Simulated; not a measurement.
I need a reaction energy of NaMgF3 from NaF and MgF2. Use the program's Python interface. Settings (first run): LDA, PAW, cutoff 450 eV, 5×5×5 k-points, fixed occupations.

Script `namgf3_reaction.py`:
```python
from collections import Counter

import dft as az
import numpy as np

params = {
    "cutoff": 450,
    "k_spacing": 0.36,
    "occupations": "fixed",
}

PHASES = {
    "NaMgF3 Pm-3m": (
        [[3.876, 0.0, 0.0], [0.0, 3.876, 0.0], [0.0, 0.0, 3.876]],
        [
            ("Na", [0.0, 0.0, 0.0]),
            ("Mg", [0.5, 0.5, 0.5]),
            ("F", [0.5, 0.5, 0.0]),
            ("F", [0.0, 0.5, 0.5]),
            ("F", [0.5, 0.0, 0.5]),
        ],
    ),
    "NaF Fm-3m": (
        [[0.0, 2.32, 2.32], [2.32, 0.0, 2.32], [2.32, 2.32, 0.0]],
        [
            ("Na", [0.0, 0.0, 0.0]),
            ("F", [0.5, 0.5, 0.5]),
        ],
    ),
    "MgF2 P4_2/mnm": (
        [[4.625, 0.0, 0.0], [0.0, 4.625, 0.0], [0.0, 0.0, 3.052]],
        [
            ("Mg", [0.0, 0.0, 0.0]),
            ("Mg", [0.5, 0.5, 0.5]),
            ("F", [0.303, 0.303, 0.0]),
            ("F", [0.197, 0.803, 0.5]),
            ("F", [0.697, 0.697, 0.0]),
            ("F", [0.803, 0.197, 0.5]),
        ],
    ),
}


def build(vectors, sites):
    crystal = az.Crystal(lattice=az.Lattice.of(vectors))
    for symbol, position in sites:
        crystal = crystal.atom(symbol, position)
    return crystal


def compute(name, crystal):
    calc = (
        crystal.calculation()
        .functional(az.Functional.LDA)
        .basis(params["cutoff"])
        .kpoints(spacing=params["k_spacing"])
        .occupations(params["occupations"])
        .stress()
    )
    calc = calc.relax(force_tolerance=0.01, cell=True)
    return calc.run()


def counts(outcome):
    return Counter(site.symbol for site in outcome.lattice.sites)


def volume_per_atom(outcome):
    return abs(np.linalg.det(outcome.lattice.cell_ang)) / len(outcome.lattice.sites)

phases = {name: build(*cell) for name, cell in PHASES.items()}

done = {}
for name, crystal in phases.items():
    done[name] = compute(name, crystal)
    print(f"{name}: {done[name].report['energy_sigma0_ev']:.4f} eV, {len(done[name].lattice.sites)} atoms")

elements = sorted(counts(done["NaMgF3 Pm-3m"]))
matrix = np.array([[counts(done[name])[e] for name in ("NaF Fm-3m", "MgF2 P4_2/mnm")] for e in elements], float)
x = np.linalg.lstsq(matrix, [counts(done["NaMgF3 Pm-3m"])[e] for e in elements], rcond=None)[0]
energy = done["NaMgF3 Pm-3m"].report["energy_sigma0_ev"] - sum(k * done[name].report["energy_sigma0_ev"] for k, name in zip(x, ("NaF Fm-3m", "MgF2 P4_2/mnm")))
n = len(done["NaMgF3 Pm-3m"].lattice.sites)
before = sum(k * len(done[name].lattice.sites) * volume_per_atom(done[name]) for k, name in zip(x, ("NaF Fm-3m", "MgF2 P4_2/mnm"))) / n
print(f"{x[0]:.3f} cells of NaF Fm-3m + {x[1]:.3f} cells of MgF2 P4_2/mnm -> 1 cell of NaMgF3 Pm-3m")
print(f"reaction energy {1000 * energy / n:+.1f} meV/atom ({96.4853 * energy / n:+.2f} kJ per mole of atoms)")
print(f"volume per atom {before:.3f} -> {volume_per_atom(done['NaMgF3 Pm-3m']):.3f} A^3")
```

```console
$ python namgf3_reaction.py
NaMgF3 Pm-3m: -5757.3162 eV, 5 atoms
NaF Fm-3m: -2263.0984 eV, 2 atoms
MgF2 P4_2/mnm: -6988.7081 eV, 6 atoms
1.000 cells of NaF Fm-3m + 0.500 cells of MgF2 P4_2/mnm -> 1 cell of NaMgF3 Pm-3m
reaction energy +27.3 meV/atom (+2.63 kJ per mole of atoms)
volume per atom 10.816 -> 11.240 A^3
```

The reaction energy is +27.3 meV an atom, so the product lies above the reactants. The volume per atom goes from 10.816 to 11.240 Å³ (+3.9 %).

Reading the output:
- Total energies depend on the potentials; only differences at equal settings carry meaning.
- Of the deposited cell: it was measured well above room temperature.
- The cells come from databases of deposited and of computed structures, and not all need be stable phases.
- The reactants and the product are the structures named, not necessarily the lowest of each compound, so sign and change of volume hang on that choice. A semilocal functional's error on such energies is often 0.05 to 0.1 eV an atom, and 0.1 to 0.3 eV against gases such as O2 or F2.
- Run time: 24 s on 1 thread of Arm Neoverse V1 (shared host), peak memory 0.4 GiB.
